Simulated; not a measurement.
# Band table of InHg

```xyz
2
Lattice="1.7318 0.9694 4.3612 -1.8402 1.0051 4.3969 -0.0233 -2.1062 4.4100" Properties=species:S:1:pos:R:3 pbc="T T T"
In   -0.0658   -0.0658    6.5840
Hg    0.0000    0.0000    0.0000
```

Atoms are numbered in the order listed.

The cell is COD entry 2106113, as deposited and not checked against the literature; nothing was relaxed. The listed cell was then made from it by scaling, straining or moving an atom.

Spin–orbit coupling is left out, though it moves levels of the heavy atoms by tenths of an eV or more.

All numbers below come from DFT, PBEsol, all-electron LAPW, scalar-relativistic.

The runs use a Γ-centred 11×11×11 k mesh, Fermi–Dirac smearing of 0.05 eV, basis error target 1 meV/atom, no spin polarisation.

Path points, in fractions of the reciprocal vectors: Γ (0.000, 0.000, 0.000), X (0.000, 0.000, -0.500), Y (0.500, 0.500, 0.500), Z (0.000, -0.500, 0.000), R (0.500, 0.000, 0.000), T (0.500, 0.000, 0.500), U (0.000, -0.500, -0.500). Levels in eV from the Fermi level; bands 16 to 31, counted from the lowest band of the run. The gap is zero.

```
# k(1/Å) point b16 b17 b18 b19 b20 b21 b22 b23 b24 b25 b26 b27 b28 b29 b30 b31
0.000 Γ -14.61 -14.60 -14.58 -14.51 -14.49 -9.74 -7.52 -7.20 -7.14 -6.95 -6.94 -1.10 0.46 6.27 6.72 9.52
0.208 - -14.61 -14.59 -14.57 -14.51 -14.50 -9.56 -7.48 -7.20 -7.11 -7.02 -6.97 -1.01 0.70 5.13 6.37 9.01
0.416 - -14.62 -14.56 -14.53 -14.53 -14.49 -9.05 -7.43 -7.22 -7.15 -7.04 -6.98 -0.87 1.33 3.04 5.92 7.38
0.623 - -14.63 -14.56 -14.51 -14.51 -14.45 -8.30 -7.56 -7.33 -7.11 -6.90 -6.82 -1.28 1.06 2.99 5.34 5.54
0.831 - -14.65 -14.58 -14.51 -14.47 -14.41 -7.74 -7.70 -7.34 -7.18 -6.68 -6.15 -2.87 1.24 3.54 4.53 5.36
1.039 X -14.65 -14.58 -14.51 -14.46 -14.39 -7.75 -7.65 -7.28 -7.20 -6.62 -5.04 -4.35 2.12 2.23 5.31 6.04
1.315 - -14.65 -14.58 -14.52 -14.47 -14.41 -7.82 -7.62 -7.42 -7.14 -6.67 -6.16 -2.45 2.16 2.80 2.87 4.55
1.591 - -14.64 -14.57 -14.53 -14.50 -14.45 -8.33 -7.49 -7.37 -7.02 -6.85 -6.81 -0.57 0.33 2.99 4.15 4.22
1.867 - -14.61 -14.56 -14.54 -14.52 -14.49 -8.63 -7.41 -7.26 -7.15 -7.01 -6.97 -3.40 3.45 4.30 4.69 6.23
2.143 - -14.59 -14.57 -14.56 -14.50 -14.48 -8.37 -7.55 -7.27 -7.18 -7.06 -6.98 -5.63 5.98 6.08 6.69 8.24
2.419 Y -14.59 -14.58 -14.56 -14.48 -14.47 -7.84 -7.54 -7.29 -7.23 -7.03 -6.99 -6.89 7.61 7.82 8.40 8.67
2.562 - -14.59 -14.58 -14.57 -14.48 -14.47 -8.30 -7.58 -7.28 -7.22 -7.02 -6.99 -6.20 7.36 7.62 7.87 8.66
2.705 - -14.59 -14.59 -14.57 -14.49 -14.48 -8.91 -7.57 -7.25 -7.20 -7.01 -6.98 -5.04 5.74 6.96 7.28 9.12
2.848 - -14.60 -14.59 -14.57 -14.50 -14.49 -9.37 -7.55 -7.22 -7.17 -6.98 -6.96 -3.68 3.65 6.60 6.99 9.51
2.991 - -14.61 -14.60 -14.58 -14.51 -14.49 -9.65 -7.53 -7.20 -7.15 -6.96 -6.94 -2.20 1.72 6.36 6.79 9.54
3.135 Γ -14.61 -14.60 -14.58 -14.51 -14.49 -9.74 -7.52 -7.20 -7.14 -6.95 -6.94 -1.10 0.46 6.27 6.72 9.52
3.341 - -14.61 -14.59 -14.57 -14.51 -14.49 -9.57 -7.48 -7.22 -7.10 -7.03 -6.96 -1.05 0.73 5.05 6.45 8.99
3.548 - -14.62 -14.56 -14.53 -14.53 -14.49 -9.06 -7.45 -7.22 -7.16 -7.03 -6.96 -0.99 1.42 2.97 6.04 7.04
3.754 - -14.64 -14.56 -14.51 -14.51 -14.45 -8.31 -7.57 -7.34 -7.11 -6.90 -6.81 -1.44 1.04 3.08 5.05 5.69
3.961 - -14.65 -14.58 -14.51 -14.47 -14.41 -7.75 -7.69 -7.36 -7.17 -6.68 -6.18 -2.97 1.12 3.31 4.66 5.54
4.168 Z -14.66 -14.58 -14.51 -14.46 -14.39 -7.75 -7.65 -7.29 -7.19 -6.63 -5.10 -4.41 1.93 2.04 5.48 6.21
4.394 - -14.64 -14.58 -14.52 -14.47 -14.41 -7.69 -7.59 -7.32 -7.23 -6.74 -5.43 -3.55 1.98 2.41 3.49 4.60
4.620 - -14.60 -14.56 -14.55 -14.50 -14.43 -7.58 -7.49 -7.34 -7.30 -6.98 -5.62 -2.02 0.97 2.43 3.22 3.46
4.846 - -14.59 -14.56 -14.56 -14.50 -14.43 -7.56 -7.51 -7.35 -7.28 -6.96 -5.59 -1.77 0.69 2.37 3.02 3.36
5.073 - -14.63 -14.58 -14.53 -14.46 -14.41 -7.69 -7.59 -7.30 -7.26 -6.71 -5.32 -3.29 1.84 2.14 3.11 4.55
5.299 R -14.65 -14.58 -14.52 -14.46 -14.39 -7.74 -7.65 -7.26 -7.23 -6.61 -4.89 -4.21 1.73 1.81 5.16 6.00
5.510 - -14.64 -14.57 -14.52 -14.47 -14.41 -7.73 -7.68 -7.31 -7.22 -6.67 -6.06 -2.73 0.96 3.11 4.94 5.14
5.722 - -14.63 -14.55 -14.52 -14.51 -14.46 -8.26 -7.55 -7.32 -7.14 -6.86 -6.82 -1.35 1.18 3.29 4.90 5.28
5.934 - -14.61 -14.56 -14.54 -14.52 -14.50 -9.03 -7.42 -7.21 -7.13 -7.06 -6.99 -1.08 1.67 3.30 5.64 6.95
6.146 - -14.60 -14.59 -14.58 -14.51 -14.50 -9.56 -7.47 -7.18 -7.14 -7.01 -6.98 -1.09 0.80 5.51 6.07 8.90
6.357 Γ -14.61 -14.60 -14.58 -14.51 -14.49 -9.74 -7.52 -7.20 -7.14 -6.95 -6.94 -1.10 0.46 6.27 6.72 9.52
6.581 - -14.61 -14.59 -14.57 -14.51 -14.50 -9.53 -7.48 -7.22 -7.10 -7.04 -6.95 -1.49 1.21 5.42 6.14 8.31
6.804 - -14.62 -14.57 -14.54 -14.52 -14.49 -8.95 -7.43 -7.26 -7.16 -6.98 -6.96 -1.90 2.09 4.21 5.02 5.36
7.028 - -14.64 -14.58 -14.53 -14.50 -14.45 -8.31 -7.45 -7.25 -6.98 -6.82 -6.78 -2.01 1.17 1.89 3.94 5.79
7.251 - -14.68 -14.61 -14.53 -14.47 -14.41 -8.16 -7.49 -7.04 -6.99 -6.67 -5.53 -1.90 -0.91 0.03 3.17 7.43
7.475 T -14.69 -14.62 -14.53 -14.46 -14.39 -8.16 -7.52 -6.99 -6.96 -6.61 -3.85 -3.23 -1.41 -0.67 2.90 7.40
7.751 - -14.66 -14.61 -14.54 -14.47 -14.41 -8.05 -7.46 -7.11 -7.05 -6.72 -4.95 -1.62 -1.37 -0.12 2.49 7.35
8.027 - -14.60 -14.57 -14.55 -14.49 -14.43 -7.73 -7.35 -7.30 -7.29 -6.98 -5.56 -1.49 0.21 1.40 2.71 4.59
8.303 - -14.60 -14.56 -14.56 -14.49 -14.43 -7.71 -7.35 -7.33 -7.29 -6.96 -5.56 -1.33 0.16 1.40 2.98 4.58
8.579 - -14.66 -14.60 -14.55 -14.47 -14.41 -8.02 -7.44 -7.12 -7.07 -6.70 -4.94 -1.51 -1.13 0.10 2.30 6.96
8.855 U -14.68 -14.62 -14.55 -14.46 -14.39 -8.13 -7.49 -7.01 -6.97 -6.60 -3.84 -3.23 -1.09 -0.25 2.48 7.03
```

Timing: the run behind this (2 atoms in its input) took 3.7 min of wall time on one thread of Arm Neoverse V2, with a peak memory of 2.1 GiB. Launch command: `dft run input.yaml --threads 1 --pin off --max-ram 3072MiB --backend cpu --events-out ev --progress --plain --runs-dir out`. The host was shared with other jobs. The program was a development build.
